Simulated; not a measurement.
The system is InRh.

```
CELL_PARAMETERS angstrom
3.19600 0.00000 0.00000
0.00000 3.19600 0.00000
0.00000 0.00000 3.19600
ATOMIC_POSITIONS crystal
In 0.50000 0.50000 0.50000
Rh 0.00000 0.00000 0.00000
```

```yaml
Program: an electronic-structure code
Task: relaxation of cell and atoms
Functional: HF
Potentials_or_basis: built-in PAW
Cutoff: "420 eV (not typed: the program's choice for these potentials)"
k_mesh: 4 × 4 × 4
Occupations: fermi-dirac, width 0.05 eV
Spin: no spin polarisation
```

At the start: volume 16.32 Å³/atom.

Where does the relaxation end?

It ends after 4 steps and the volume is 16.97 Å³/atom (+4.0 %); space group Pm-3m (No. 221, to 0.05 Å).

The path:
| step | energy change (eV) | largest force (eV/Å) | volume (Å³) |
| --- | --- | --- | --- |
| 1 | 0.0000 | 0.0000 | 32.65 |
| 2 | -0.0245 | 0.0000 | 34.09 |
| 3 | -0.0250 | 0.0000 | 33.94 |
| 4 | -0.0260 | 0.0000 | 33.94 |

Final structure:
```
In Rh
1.0
     3.23769    0.00000    0.00000
     0.00000    3.23769    0.00000
     0.00000    0.00000    3.23769
In Rh
1 1
Direct
  0.50000 0.50000 0.50000
  0.00000 0.00000 0.00000
```

Caveat: the k mesh is coarse (spacing up to 0.49 Å⁻¹), so the values aren't converged, least of all with exact exchange; the plane-wave basis is chosen anew once the cell has moved, so the energies of steps on either side of that aren't comparable; the PAW data sets come from PBE, with cores solved anew for the run's functional, which leaves a small shift of forces and pressure.

Timing: the HF cell relaxation behind this (2 atoms in its input) took 59 s on one NVIDIA H100 GPU, with 2 threads of AMD EPYC 7R13 (Zen 3). The host was shared, so the time is rough. The program was a development build.
